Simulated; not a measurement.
# AlFe3 (Fm-3m): further runs

The runs below take AlFe3 through single point, with PBE.

All numbers are computed with an electronic-structure code; they aren't measurements. Logs are shortened: lines on timing, memory, paths and dates and some standing lists are left out, and cuts for length are marked.

## Step 1: The structure

The structure is cubic, space group Fm-3m (No. 225). Conventional cell: a = 5.774 Å, b = 5.774 Å, c = 5.774 Å, α = 90.00°, β = 90.00°, γ = 90.00°. Fe (site symmetry -43m) has 4 Al at 2.50 Å and 4 Fe at 2.50 Å as nearest neighbours. Fe (site symmetry m-3m) has 8 Fe at 2.50 Å as nearest neighbours. Al (site symmetry m-3m) has 8 Fe at 2.50 Å as nearest neighbours.

The cell comes from a database or a generator and needn't be the stable form of this composition.

## Step 2: Single point, PBE, collinear spin, ferromagnetic start

The input, input.yaml:

```yaml
crystal:
  lattice:
    - [0.0, 2.8871421494, 2.8871421494]
    - [2.8871421494, 0.0, 2.8871421494]
    - [2.8871421494, 2.8871421494, 0.0]
  atoms:
    - { symbol: Fe, position: [0.75, 0.75, 0.75], spin: 3.0 }
    - { symbol: Fe, position: [0.25, 0.25, 0.25], spin: 3.0 }
    - { symbol: Fe, position: [0.5, 0.5, 0.5], spin: 3.0 }
    - { symbol: Al, position: [0.0, 0.0, 0.0] }
hamiltonian:
  xc: pbe
  pseudopotentials: { kind: paw }
magnetization:
  spin_polarized: true
  initial_magnetization: 9.0
  spin_locking: { lock_magnetization: hard }
kpoints:
  mp_grid: { grid: [7, 7, 7] }
scf:
  occupations: { method: fermi_dirac, width: 0.05 }
  lower_state_search: "off"
output:
  forces: true
  stress: true
  eigenvalues: true
  write_density: true
  write_potential: true
  elf: true
  volumetric_format: npy
```

Potentials or basis: built-in PAW.

Command:

```
dft run input.yaml --threads 2 --pin off --max-ram 5632MiB --backend cpu --events-out ev --progress --plain --runs-dir out
```

Output:

```text
Warning: output.stress: scf.convergence.dr2_threshold = 1e-7 eV (the SCF's general default) is looser than the 4e-10 eV advised for a printed stress (1e-10 eV for each atom of the cell: 4). What an SCF threshold leaves in a stress goes as its square root, and in the free energy as the threshold itself, and one threshold admits the most on a small cell: of the crystals measured, under no hybrid functional and no lock of the moments, on runs that ended without the residual-converged pass, on stresses that held no estimate of that error, the worst erred by over 100 MPa in a component at 1e-7 eV an atom and by under 5 at 1e-10. Set scf.convergence.dr2_threshold to 4e-10 eV or tighter. The threshold is an SCF's pass mark: one that does not reach it within its budget of iterations ends unconverged, or closes short of it on a stop that the run arms, and scf.convergence.dr2_threshold's page says what that costs each kind of run
Warning: RAYON_NUM_THREADS=2 ignored (pool sized by the plan → 2); use --threads N
Engine: dft, x86_64-unknown-linux-gnu
Pseudopotentials: kind: paw
Pseudopotential: Fe, paw, valence charge 16, recommended cutoff 420 eV (normal), Fe.paw
Pseudopotential: Al, paw, valence charge 3, recommended cutoff 420 eV (normal), Al.paw
Functional definition: PBE
  parameter kappa = 0.804
  parameter beta = 0.06672455060314922
  exchange = pbe_x(kappa = kappa, mu = beta*pi^2/3)
  correlation = pbe_c(beta = beta)
Crystal: 4 atoms, lattice volume = 48.132 Å³
Basis set: ecut = 420 eV, 941 PW (Γ), exchange–correlation on 60×60×60 points (8 copies of the dense FFT grid, shifted against one another)
Bands: 36, of which v1, the nominal top of the filled ones, is band 26 counted from 1 (25 counted from 0)
Symmetry: 48 space group operations
Space group: Fm-3m (ITA 225), of the structure as read, at distance tolerance 3.6e-5 Å
Magnetic group: BNS 225.116 (UNI 1618), of the structure as read, at distance tolerance 3.6e-5 Å
k-points: 20 of 343
Non-local potential: Fe, projectors of the file, l = 0: 3, l = 1: 2, l = 2: 3, l = 3: 1
Non-local potential: Al, projectors of the file, l = 0: 2, l = 1: 2, l = 2: 1
PAW form: soft (Blöchl's): semilocal exchange-correlation on the pseudo side does not see the compensation charge
PAW one-centre angular grid: Fe, 590 points (default); XC on 64 Gauss nodes
PAW one-centre angular grid: Al, 110 points (default); XC on 64 Gauss nodes
Initial density: superposition of atomic densities (chi_scale 0.1, normalization cell)
Starting moments: Σ|m| = 9 μB on 3 of 4 sites
Initial wavefunctions: pseudopotential atomic-orbital guess
Functional: x = pbe(κ = 0.804, μ = 0.2195149727645171), c = pbe(β = 0.06672455060314922)
iter 1 solved again at ethr=1.93e-3 eV; its pass at ethr=3.10e-3 eV (dr2=9.84e-1 eV) is discarded
SCF iter   1: F=—  HF=-13978.377366 eV  |F-HF|=—  |Δ(HF+E_count)|=         —  Δρ=4.32e-2 (↑1.60e-2 ↓4.32e-2)  dr2=9.87e-1  dr2_m=1.94e-1  M=9.000 μB ∫|m|=9.002 μB  β_m=0.30  ethr=1.93e-3  ⟨swp⟩=1.1  Hψ=6831  notcnv=0
preconditioner: auto → Kerker (q_TF=auto, 2.755 Å⁻¹)  [metal: Δε(μ)=0.051 eV  Ē_g=6.473 eV  σ=0.050 eV  W_gap=0.25  n_scr=14 (ndim 8)  ℏωp=27.8 eV  f_vac=0.000  D(μ)=1.45/eV (n_scr^D=14)]
spin=Collinear: Kerker preconditioning applied to the charge; magnetization (m = ρ↑ − ρ↓) channel mixes plain (no charge-response kernel on spin).
SCF iter   2: F=—  HF=-13978.514145 eV  |F-HF|=—  |Δ(HF+E_count)|=   1.37e-1  Δρ=2.94e-2 (↑1.28e-2 ↓2.94e-2)  dr2=4.43e-1  dr2_m=1.02e-1  M=9.000 μB ∫|m|=9.002 μB  β_m=0.44  ethr=1.93e-3  ⟨swp⟩=2.0  Hψ=1850  notcnv=0
SCF iter   3: F=—  HF=-13978.631172 eV  |F-HF|=—  |Δ(HF+E_count)|=   1.17e-1  Δρ=3.27e-2 (↑1.16e-2 ↓3.27e-2)  dr2=8.08e-1  dr2_m=9.33e-2  M=9.000 μB ∫|m|=9.010 μB  β_m=0.53  ethr=8.68e-4  ⟨swp⟩=2.6  Hψ=2431  notcnv=0  defer=23
SCF iter   4: F=—  HF=-13978.630401 eV  |F-HF|=—  |Δ(HF+E_count)|=   7.71e-4  Δρ=6.86e-3 (↑2.86e-3 ↓6.86e-3)  dr2=3.45e-2  dr2_m=4.19e-3  M=9.000 μB ∫|m|=9.029 μB  β_m=0.54  ethr=8.68e-4  ⟨swp⟩=2.4  Hψ=2284  notcnv=0  defer=64
SCF iter   5: F=—  HF=-13978.623549 eV  |F-HF|=—  |Δ(HF+E_count)|=   6.85e-3  Δρ=4.09e-3 (↑4.09e-3 ↓2.29e-3)  dr2=1.55e-2  dr2_m=1.35e-3  M=9.000 μB ∫|m|=9.034 μB  β_m=0.70  ethr=6.77e-5  ⟨swp⟩=2.5  Hψ=2667  notcnv=0  defer=90
SCF iter   6: F=—  HF=-13978.619598 eV  |F-HF|=—  |Δ(HF+E_count)|=   3.95e-3  Δρ=8.03e-4 (↑4.23e-4 ↓8.03e-4)  dr2=7.63e-4  dr2_m=5.00e-5  M=9.000 μB ∫|m|=9.040 μB  β_m=0.85  ethr=3.04e-5  ⟨swp⟩=2.0  Hψ=2192  notcnv=0  defer=90
SCF iter   7: F=—  HF=-13978.619445 eV  |F-HF|=—  |Δ(HF+E_count)|=   1.53e-4  Δρ=3.64e-4 (↑3.64e-4 ↓3.17e-4)  dr2=1.46e-4  dr2_m=3.05e-6  M=9.000 μB ∫|m|=9.041 μB  β_m=0.92  ethr=1.50e-6  ⟨swp⟩=2.0  Hψ=1784  notcnv=0  defer=90
SCF iter   8: F=—  HF=-13978.619420 eV  |F-HF|=—  |Δ(HF+E_count)|=   2.43e-5  Δρ=1.50e-4 (↑5.96e-5 ↓1.50e-4)  dr2=1.90e-5  dr2_m=1.04e-6  M=9.000 μB ∫|m|=9.041 μB  β_m=0.90  ethr=2.85e-7  ⟨swp⟩=2.0  Hψ=1749  notcnv=0  defer=90
SCF iter   9: F=—  HF=-13978.619415 eV  |F-HF|=—  |Δ(HF+E_count)|=   5.64e-6  Δρ=2.89e-5 (↑1.67e-5 ↓2.89e-5)  dr2=6.51e-7  dr2_m=2.27e-8  M=9.000 μB ∫|m|=9.041 μB  β_m=0.95  ethr=3.73e-8  ⟨swp⟩=1.0  Hψ=1350  notcnv=0  defer=90
SCF iter  10: F=-13978.619415 eV  HF=-13978.619415 eV  |F-HF|=2.26e-8  |Δ(HF+E_count)|=   6.94e-8  Δρ=6.98e-6 (↑1.60e-6 ↓6.98e-6)  dr2=2.56e-8  dr2_m=4.45e-9  M=9.000 μB ∫|m|=9.041 μB  ethr=1.96e-10  ⟨swp⟩=10.2  Hψ=8885  notcnv=0
SCF 1 converged in 10 iterations: F = -13978.619415 eV  dr2 = 2.56e-8
SCF converged after 10 iterations
Stability checked in part: among states of this total moment the steps that led to this state did not find it unstable. No probe was made; neither looks for a lower state of another moment (fixed_total_moment; see scf.lower_state_search)
Magnetization: 9.0000 μB (30.0000 up, 21.0000 down)
Absolute magnetization: 9.0411 μB (∫|ρ↑−ρ↓|, with the PAW one-centre terms)
Spin contamination: 0.1011 ħ² per cell (⟨S²⟩ above its minimum at these occupations)
Per-site moments (μB) at R_I (Å): [(2.9293576719898335, 1.0313896088583474), (2.9293576719898344, 1.0313896088583479), (2.8653552206358506, 1.0313896088583476), (0.01599530173197759, 1.0313896088583474)]
Free energy (F): -13978.619415 eV
Harris-Foulkes:  -13978.619415 eV  (|F-HF|=2.26e-8)
Internal energy: -13978.605630 eV  (E = F + TS)
E sigma→0 (E₀):  -13978.612523 eV
Entropy (-TS):   -0.013784 eV (-3.446 meV/atom)
Fermi energy:    16.479611 (↑ 17.460189, ↓ 15.461061) eV
--- Per-component energies (eV) ---
  E_band       = -740.707940
  E_kinetic    = 1072.348911
  E_local      = -7456.883852  (includes V_loc(G=0)·N_el)
  E_nonlocal   = 673.940593
  E_hartree    = 3180.038506
  E_xc         = -393.718319
  E_vxc        = -484.741858  (∫ρ·V_xc dr)
  E_paw        = -4570.386714  (= ΣΔE_a)
  E_vpaw       = -905.453235  (= ΣTr[D̂ρ^β])
  E_aug_tail   = 0.002545  (compensation charges beyond the density's cutoff)
  E_ewald      = -6483.947300
  E_smearing   = -0.013784  (= −TS)
  E_closure    = 0.000000  (closes the sum)
  Σ components = -13978.619415   (vs F -13978.619415, Δ=0.00e0)
--- Forces (eV/Å), atoms counted from 1 ---
  atom   1  Fe     0.00000000     0.00000000     0.00000000
  atom   2  Fe    -0.00000000    -0.00000000     0.00000000
  atom   3  Fe     0.00000000     0.00000000     0.00000000
  atom   4  Al    -0.00000000    -0.00000000    -0.00000000
  max |Σ_I F_I| component: 6.94e-18 eV/Å
--- Stress (GPa, compression-positive) ---
       15.198482       0.000000       0.000000
        0.000000      15.198482      -0.000000
        0.000000      -0.000000      15.198482
  P = ⅓ Tr σ = 15.1985 GPa (151.985 kbar)
--- Band table (eV; the first three rows and the last of 40) ---
  k-point 0 ↑: bands = ["-72.8816", "-72.8668", "-72.3687", "-38.9367", "-38.9367", "-38.9367", "-38.9102", "-38.9102", "-38.9102", "-38.4059", "-38.4059", "-38.4059", "6.0350", "11.3083", "11.3083", "11.5755", "11.5755", "11.5755", "12.7938", "12.7938", "12.7938", "14.1509", "14.1509", "14.1509", "14.3734", "14.3734", "14.4138", "14.4138", "21.0593", "21.0593", "21.0593", "21.2221", "21.2221", "21.2221", "22.2542", "24.1025"]
  k-point 1 ↑: bands = ["-72.8806", "-72.8674", "-72.3691", "-38.9407", "-38.9368", "-38.9368", "-38.9112", "-38.9112", "-38.9055", "-38.4071", "-38.4048", "-38.4048", "6.3245", "11.2925", "11.2925", "11.4606", "11.7566", "11.7566", "12.7548", "12.7548", "12.8163", "13.8507", "13.9171", "13.9171", "14.3829", "14.3829", "14.5113", "14.5113", "18.7012", "20.3445", "20.3445", "21.4131", "21.8244", "21.8244", "23.2422", "23.7750"]
  k-point 2 ↑: bands = ["-72.8780", "-72.8690", "-72.3700", "-38.9411", "-38.9367", "-38.9367", "-38.9137", "-38.9137", "-38.9043", "-38.4092", "-38.4025", "-38.4025", "7.1589", "11.0923", "11.3776", "11.3776", "12.0782", "12.0782", "12.5131", "12.6768", "12.6768", "13.4901", "13.5327", "13.5327", "14.3339", "14.3339", "14.6209", "14.6209", "16.5028", "19.9022", "19.9022", "21.0895", "21.1956", "21.1956", "23.6598", "24.8305"]
  k-point 19 ↓: bands = ["-69.5351", "-69.5346", "-69.0617", "-35.7189", "-35.6914", "-35.6796", "-35.6627", "-35.6264", "-35.6221", "-35.1750", "-35.1679", "-35.1564", "10.1326", "11.5259", "11.5862", "12.8077", "14.1675", "14.6312", "14.8332", "15.0374", "15.4556", "15.5366", "15.6642", "16.2349", "17.2095", "17.3488", "17.4102", "17.6735", "17.7818", "18.0456", "18.0572", "22.7461", "24.6072", "24.9407", "25.0254", "27.9535"]
```

It took 4.9 s on 2 threads of Intel Xeon Platinum 8259CL at 2.50GHz (Skylake/Cascade Lake), shared host; peak memory 0.4 GiB.

Results:

```
Free energy     : -13978.6194 eV
Pressure        : 15.2 GPa
Net moment      : 9.00 μB per cell
Absolute moment : 9.04 μB per cell
Site moments    : Fe +2.93, +2.87; Al +0.02 μB
```

Caveat: the total moment is fixed, so each spin has its own Fermi level; the thresholds are loose for stress.

## Step 3: Single point, PBE, collinear spin, ferromagnetic start

The input, input.yaml:

```yaml
crystal:
  lattice:
    - [0.0, 2.8871421494, 2.8871421494]
    - [2.8871421494, 0.0, 2.8871421494]
    - [2.8871421494, 2.8871421494, 0.0]
  atoms:
    - { symbol: Fe, position: [0.75, 0.75, 0.75], spin: 3.7333333333 }
    - { symbol: Fe, position: [0.25, 0.25, 0.25], spin: 3.7333333333 }
    - { symbol: Fe, position: [0.5, 0.5, 0.5], spin: 3.7333333333 }
    - { symbol: Al, position: [0.0, 0.0, 0.0] }
hamiltonian:
  xc: pbe
  pseudopotentials: { kind: paw }
magnetization:
  spin_polarized: true
  initial_magnetization: 11.2
  spin_locking: { lock_magnetization: hard }
kpoints:
  mp_grid: { grid: [7, 7, 7] }
scf:
  occupations: { method: fermi_dirac, width: 0.05 }
  lower_state_search: "off"
output:
  forces: true
  stress: true
  eigenvalues: true
```

Potentials or basis: built-in PAW.

Command:

```
dft run input.yaml --threads 2 --pin off --max-ram 5632MiB --backend cpu --events-out ev --progress --plain --runs-dir out
```

Run time: 4.3 s. Hardware: 2 threads of Intel Xeon Platinum 8259CL at 2.50GHz (Skylake/Cascade Lake), shared host; peak memory 0.39 GiB.

The run converged. Its results:

```yaml
Free_energy: -13974.8618 eV
Pressure: 36.9 GPa
Net_moment: 11.20 μB per cell
Absolute_moment: 11.20 μB per cell
Site_moments: Fe +3.39, +3.34; Al +0.18 μB
```

Caveat: the pressure on the cell as given is tens of GPa; the total moment is fixed, so each spin has its own Fermi level; the thresholds are loose for stress.

(Part 1 of 3 ends here.)
